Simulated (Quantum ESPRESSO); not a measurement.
## HfPbO3 in Quantum ESPRESSO: the effect of strain

Crystal: HfPbO3.

```xyz
5
Lattice="3.9893 0.0000 0.0000 0.0000 4.1555 0.0000 0.0000 0.0000 4.1555" Properties=species:S:1:pos:R:3 pbc="T T T"
Pb    0.0000    0.0000    0.0000
Hf    1.9946    2.0777    2.0777
O     1.9946    2.0777    0.0000
O     1.9946    0.0000    2.0777
O     0.0000    2.0777    2.0777
```

The cell comes from a database or a generator and needn't be the stable form of this composition.

Alike in all runs:

```yaml
Program: Quantum ESPRESSO 7.5
Task: relaxation of the atoms
Functional: PBEsol
Potentials_or_basis: GBRV 1.5 PBEsol
Cutoff: 612 eV
Density_cutoff: 4898 eV
k_mesh: 7 × 7 × 7
Occupations: fermi-dirac, width 0.05 eV
Spin: no spin polarisation
Kind_of_strain: uniaxial_x
Mixing_beta: 0.5
Most_SCF_iterations: 120
SCF_threshold: 1e-09 Ry
Most_ionic_steps: 40
Forc_conv_thr: 0.0004 Ry/bohr
Etot_conv_thr: 1e-05 Ry
```

Each run relaxes the cell or the atoms first.

```tsv
strain	gap on the mesh (eV)	pressure (GPa)
-0.04	2.56	2.2
-0.02	2.60	-1.9
-0.01	2.61	-3.7
0	2.62	-5.3
0.01	2.55	-6.8
0.02	2.48	-8.2
0.04	?	?
```

Task: What does the run with strain 0.04 give?

Result: gap on the mesh 2.35 eV; pressure -10.5 GPa.

Worked out: A parabola through the other rows of the gap on the mesh, of slope -11.8 eV per unit of strain there, extrapolates to 2.29 eV, against the run's 2.35. A parabola through the other rows of the pressure, of slope -96.5 GPa per unit of strain there, extrapolates to -10.4 GPa, against the run's -10.5.

Caveats: the relaxation stopped at its first step, so nothing moved; spin-orbit coupling is left out, which as a rule narrows the gap of such compounds by several tenths of an eV; an odd mesh through Γ misses points on the zone boundary, where band edges often lie.

Timing: 7 timed runs behind this (PBEsol relaxation; inputs of 5 atoms) needed 21 to 38 s of wall time each (median 35 s), on 2 MPI ranks of Arm Neoverse V2. Launch command: `OMP_NUM_THREADS=1 mpirun -n 2 pw.x -nk 2 -in pw.in > pw.out`. The hosts were shared with other jobs, which can slow a run.
